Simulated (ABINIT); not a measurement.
# NbRu (P4/mmm) in ABINIT: single point with PBEsol

Aim: the single point of NbRu with PBEsol.

Everything below comes from runs of ABINIT 10.8.3 (patched build). Logs are shortened: lines on timing, memory, paths and dates and some standing lists are left out, and cuts for length are marked. The log counts tension as positive stress, the text compression.

## 1. The crystal as given

The structure is tetragonal, space group P4/mmm (No. 123). Conventional cell: a = 3.000 Å, b = 3.000 Å, c = 3.380 Å, α = 90.00°, β = 90.00°, γ = 90.00°. Ru (site symmetry 4/mmm) has 8 Nb at 2.71 Å and 4 Ru at 3.00 Å as nearest neighbours. Nb (site symmetry 4/mmm) is surrounded by 8 Ru at 2.71 Å and 4 Nb at 3.00 Å.

## 2. Single point, PBEsol

File run.abi:

```
pp_dirpath "./"
pseudos "Ru.upf, Nb.upf"

acell 5.6691783739 5.6691783739 6.3872743012
rprim
     1.0000000000     0.0000000000     0.0000000000
     0.0000000000     1.0000000000     0.0000000000
     0.0000000000     0.0000000000     1.0000000000
ntypat 2
znucl 44 41
natom 2
typat 1 2
xred
     0.5000000000     0.5000000000     0.5000000000
     0.0000000000     0.0000000000     0.0000000000

ecut 38.0

kptopt 1
ngkpt 7 7 6
nshiftk 1
shiftk 0.0 0.0 0.0

ixc -116133

nband 19
occopt 3
tsmear 0.05 eV

nstep 100
tolvrs 1.0e-10

iomode 3
prtwf 0
prteig 0
prtebands 0
enunit 1
prtden 1
prtvha 1
prtvclmb 1
prtpot 1
prtelf 1
```

Potentials or basis: PseudoDojo NC SR PBEsol v0.4.1 standard.

Launch:

```
> mpirun --bind-to none -np 4 abinit run.abi > log 2>&1
```

run.abo:

```text
.Version 10.8.3 of ABINIT
 Symmetries : space group P4/m m m (#123); Bravais tP (primitive tetrag.)
================================================================================
 Values of the parameters that define the memory need of the present run
     intxc =       0    ionmov =       0      iscf =       7    lmnmax =       6
     lnmax =       6     mgfft =      36  mpssoang =       3    mqgrid =    3001
     natom =       2  nloc_mem =       1    nspden =       1   nspinor =       1
    nsppol =       1      nsym =      16    n1xccc =    2501    ntypat =       2
    occopt =       3   xclevel =       2
       mpw =        2318          nfft =       36864          nkpt =          40
================================================================================
================================================================================

--------------------------------------------------------------------------------
------------- Echo of variables that govern the present computation ------------
--------------------------------------------------------------------------------
 -outvars: echo values of preprocessed input variables --------
            acell      5.6691783739E+00  5.6691783739E+00  6.3872743012E+00 Bohr
              amu      1.01070000E+02  9.29063800E+01
             ecut      3.80000000E+01 Hartree
           enunit           1
              ixc     -116133
         kptrlatt        7    0    0      0    7    0      0    0    6
          kptrlen      3.83236458E+01
            natom           2
            nband          19
            ngfft          32      32      36
             nkpt          40
            nstep         100
             nsym          16
           ntypat           2
           occopt           3
        prtebands           0
           prteig           0
           prtelf           1
           prtpot           1
         prtvclmb           1
           prtvha           1
            prtwf           0
          spgroup         123
           tolvrs      1.00000000E-10
           tsmear      1.83746611E-03 Hartree
            typat      1  2
           xangst      1.4999999990E+00  1.4999999990E+00  1.6899999988E+00
                       0.0000000000E+00  0.0000000000E+00  0.0000000000E+00
            xcart      2.8345891870E+00  2.8345891870E+00  3.1936371506E+00
                       0.0000000000E+00  0.0000000000E+00  0.0000000000E+00
             xred      5.0000000000E-01  5.0000000000E-01  5.0000000000E-01
                       0.0000000000E+00  0.0000000000E+00  0.0000000000E+00
            znucl       44.00000   41.00000

================================================================================

 chkinp: Checking input parameters for consistency.

================================================================================
== DATASET  1 ==================================================================

--- !DatasetInfo
iteration_state: {dtset: 1, }
dimensions: {natom: 2, nkpt: 40, mband: 19, nsppol: 1, nspinor: 1, nspden: 1, mpw: 2318, }
cutoff_energies: {ecut:  38.0, pawecutdg:  -1.0, }
electrons: {nelect:   2.90000000E+01, charge:   0.00000000E+00, occopt:   3.00000000E+00, tsmear:   1.83746611E-03, }
meta: {optdriver: 0, ionmov: 0, optcell: 0, iscf: 7, paral_kgb: 0, }
...

 Real(R)+Recip(G) space primitive vectors, cartesian coordinates (Bohr,Bohr^-1):
 R(1)=  5.6691784  0.0000000  0.0000000  G(1)=  0.1763924  0.0000000  0.0000000
 R(2)=  0.0000000  5.6691784  0.0000000  G(2)=  0.0000000  0.1763924  0.0000000
 R(3)=  0.0000000  0.0000000  6.3872743  G(3)=  0.0000000  0.0000000  0.1565613
 Unit cell volume ucvol=  2.0528434E+02 bohr^3
 Angles (23,13,12)=  9.00000000E+01  9.00000000E+01  9.00000000E+01 degrees

 getcut: wavevector=  0.0000  0.0000  0.0000  ngfft=  32  32  36
         ecut(hartree)=     38.000   => boxcut(ratio)=   2.03109

--- Pseudopotential description ------------------------------------------------
- pspini: atom type   1  psp file is ./Ru.upf
12 -116133 2 -1 1584                          pspcod,pspxc,lmax,lloc,mmax
     nproj     2     2     2

- pspini: atom type   2  psp file is ./Nb.upf
12 -116133 2 -1 1660                          pspcod,pspxc,lmax,lloc,mmax
     nproj     2     2     2

   1.04143137E+03                                ecore*ucvol(ha*bohr**3)
--------------------------------------------------------------------------------

================================================================================

--- !BeginCycle
iteration_state: {dtset: 1, }
solver: {iscf: 7, nstep: 100, nline: 4, wfoptalg: 0, }
tolerances: {tolvrs: 1.00E-10, }
...

     iter   Etot(hartree)      deltaE(h)  residm     vres2
 ETOT  1  -163.16758482224    -1.632E+02 2.025E-01 1.271E+02
 ETOT  2  -163.17904732205    -1.146E-02 5.190E-02 3.900E+02
 ETOT  3  -163.20884660562    -2.980E-02 4.317E-03 3.330E+02
 ETOT  4  -163.28829757663    -7.945E-02 2.018E-03 3.273E+00
 ETOT  5  -163.28903205130    -7.345E-04 5.553E-04 2.472E-02
 ETOT  6  -163.28903776654    -5.715E-06 2.660E-04 9.787E-05
 ETOT  7  -163.28903779150    -2.496E-08 2.722E-04 4.196E-05
 ETOT  8  -163.28903780230    -1.080E-08 1.039E-04 6.858E-08
 ETOT  9  -163.28903780236    -5.900E-11 1.902E-04 5.020E-09
 ETOT 10  -163.28903780237    -2.359E-12 7.291E-05 1.000E-10
 ETOT 11  -163.28903780237    -3.126E-12 1.320E-04 2.787E-12

 At SCF step   11       vres2   =  2.79E-12 < tolvrs=  1.00E-10 =>converged.

 Compute ELF
--------------------------------------------------------------------------------

 Compute kinetic energy density

 Compute gradient of the electron density
 Electron Localization Function (ELF) [min:0;max:1]
)     Maximum=    8.5083E-01  at reduced coord.    0.0000    0.8438    0.9167
)     Minimum=    1.1001E-07  at reduced coord.    0.5000    0.5000    0.5000
   Integrated=    7.3169E+01

--------------------------------------------------------------------------------
 End of ELF section

 Cartesian components of stress tensor (hartree/bohr^3)
  sigma(1 1)= -2.14683395E-04  sigma(3 2)=  0.00000000E+00
  sigma(2 2)= -2.14683395E-04  sigma(3 1)=  0.00000000E+00
  sigma(3 3)= -1.04295500E-05  sigma(2 1)=  0.00000000E+00

--- !ResultsGS
iteration_state: {dtset: 1, }
comment   : Summary of ground state results
lattice_vectors:
- [  5.6691784,   0.0000000,   0.0000000, ]
- [  0.0000000,   5.6691784,   0.0000000, ]
- [  0.0000000,   0.0000000,   6.3872743, ]
lattice_lengths: [   5.66918,    5.66918,    6.38727, ]
lattice_angles: [ 90.000,  90.000,  90.000, ] # degrees, (23, 13, 12)
lattice_volume:   2.0528434E+02
convergence: {deltae: -3.126E-12, res2:  2.787E-12, residm:  1.320E-04, diffor: null, }
etotal    :  -1.63289038E+02
entropy   :   0.00000000E+00
fermie    :   6.24788882E-01
cartesian_stress_tensor: # hartree/bohr^3
- [ -2.14683395E-04,   0.00000000E+00,   0.00000000E+00, ]
- [  0.00000000E+00,  -2.14683395E-04,   0.00000000E+00, ]
- [  0.00000000E+00,   0.00000000E+00,  -1.04295500E-05, ]
pressure_GPa:   4.3131E+00
xred      :
- [  5.0000E-01,   5.0000E-01,   5.0000E-01, Ru]
- [  0.0000E+00,   0.0000E+00,   0.0000E+00, Nb]
cartesian_forces: # hartree/bohr
- [ -0.00000000E+00,  -0.00000000E+00,  -0.00000000E+00, ]
- [ -0.00000000E+00,  -0.00000000E+00,  -0.00000000E+00, ]
force_length_stats: {min:   0.00000000E+00, max:   0.00000000E+00, mean:   0.00000000E+00, }
...

 Integrated electronic density in atomic spheres:
 ------------------------------------------------
 Atom  Sphere_radius  Integrated_density
    1        2.00000         12.93829983
    2        2.00000          9.40220980
================================================================================

 ----iterations are completed or convergence reached----

 Mean square residual over all n,k,spin=   34.825E-08; max=  13.195E-05
 reduced coordinates (array xred) for    2 atoms
       0.500000000000      0.500000000000      0.500000000000
       0.000000000000      0.000000000000      0.000000000000
 rms dE/dt=  0.0000E+00; max dE/dt=  0.0000E+00; dE/dt below (all hartree)
    1       0.000000000000      0.000000000000      0.000000000000
    2       0.000000000000      0.000000000000      0.000000000000

 cartesian coordinates (angstrom) at end:
    1      1.49999999898839     1.49999999898839     1.68999999884420
    2      0.00000000000000     0.00000000000000     0.00000000000000

 cartesian forces (hartree/bohr) at end:
    1     -0.00000000000000    -0.00000000000000    -0.00000000000000
    2     -0.00000000000000    -0.00000000000000    -0.00000000000000
 frms,max,avg= 0.0000000E+00 0.0000000E+00   0.000E+00  0.000E+00  0.000E+00 h/b

 cartesian forces (eV/Angstrom) at end:
    1     -0.00000000000000    -0.00000000000000    -0.00000000000000
    2     -0.00000000000000    -0.00000000000000    -0.00000000000000
 frms,max,avg= 0.0000000E+00 0.0000000E+00   0.000E+00  0.000E+00  0.000E+00 e/A
 length scales=  5.669178373900  5.669178373900  6.387274301200 bohr
              =  2.999999997977  2.999999997977  3.379999997688 angstroms
 Fermi (or HOMO) energy (eV) =  17.00137   Average Vxc (eV)= -14.00222
 Eigenvalues (   eV  ) for nkpt=  40  k points:
 kpt#   1, nband= 19, wtk=  0.00340, kpt=  0.0000  0.0000  0.0000 (reduced coord)
 -55.78930  -38.21141  -25.87271  -25.73372  -25.73372  -14.21078  -14.01079  -14.01079
   9.46712   11.04158   11.31991   14.62392   14.62392   15.66638   17.24346   18.71096
  20.83599   21.04230   21.04230
 prteigrs : prtvol=0 or 1, do not print more k-points.

--- !EnergyTerms
iteration_state     : {dtset: 1, }
comment             : Components of total free energy in Hartree
kinetic             :  5.07671016104694E+01
hartree             :  2.26868682324432E+01
xc                  : -3.00014213332591E+01
Ewald energy        : -1.30456459926921E+02
psp_core            :  5.07311662153319E+00
local_psp           : -9.68135884598024E+01
non_local_psp       :  1.54558727862312E+01
internal            : -1.63288510469306E+02
'-kT*entropy'       : -5.27333062610401E-04
total_energy        : -1.63289037802369E+02
total_energy_eV     : -4.44332107737485E+03
band_energy         : -9.14280880640411E+00
...

 Cartesian components of stress tensor (hartree/bohr^3)
  sigma(1 1)= -2.14683395E-04  sigma(3 2)=  0.00000000E+00
  sigma(2 2)= -2.14683395E-04  sigma(3 1)=  0.00000000E+00
  sigma(3 3)= -1.04295500E-05  sigma(2 1)=  0.00000000E+00

-Cartesian components of stress tensor (GPa)         [Pressure=  4.3131E+00 GPa]
- sigma(1 1)= -6.31620355E+00  sigma(3 2)=  0.00000000E+00
- sigma(2 2)= -6.31620355E+00  sigma(3 1)=  0.00000000E+00
- sigma(3 3)= -3.06847955E-01  sigma(2 1)=  0.00000000E+00

== END DATASET(S) ==============================================================
================================================================================

 -outvars: echo values of variables after computation  --------
            acell      5.6691783739E+00  5.6691783739E+00  6.3872743012E+00 Bohr
           etotal     -1.6328903780E+02
            fcart     -0.0000000000E+00 -0.0000000000E+00 -0.0000000000E+00
                      -0.0000000000E+00 -0.0000000000E+00 -0.0000000000E+00
           strten     -2.1468339508E-04 -2.1468339508E-04 -1.0429549995E-05
                       0.0000000000E+00  0.0000000000E+00  0.0000000000E+00
           xangst      1.4999999990E+00  1.4999999990E+00  1.6899999988E+00
                       0.0000000000E+00  0.0000000000E+00  0.0000000000E+00
             xred      5.0000000000E-01  5.0000000000E-01  5.0000000000E-01
                       0.0000000000E+00  0.0000000000E+00  0.0000000000E+00
 Calculation completed.
```

It took 12 s on 4 MPI ranks of Arm Neoverse V2, shared host; peak memory 0.28 GiB.

What came out:

```yaml
Free_energy: -4443.3211 eV
Pressure: 4.3 GPa
Band_gap_on_the_k_mesh: none (metal or under the smearing width)
Valence_electrons_inside_the_program's_atomic_spheres: Ru 12.94; Nb 9.40
```

Stress tensor (GPa, compression positive):
```
6.32 0.00 0.00
0.00 6.32 0.00
0.00 0.00 0.31
```
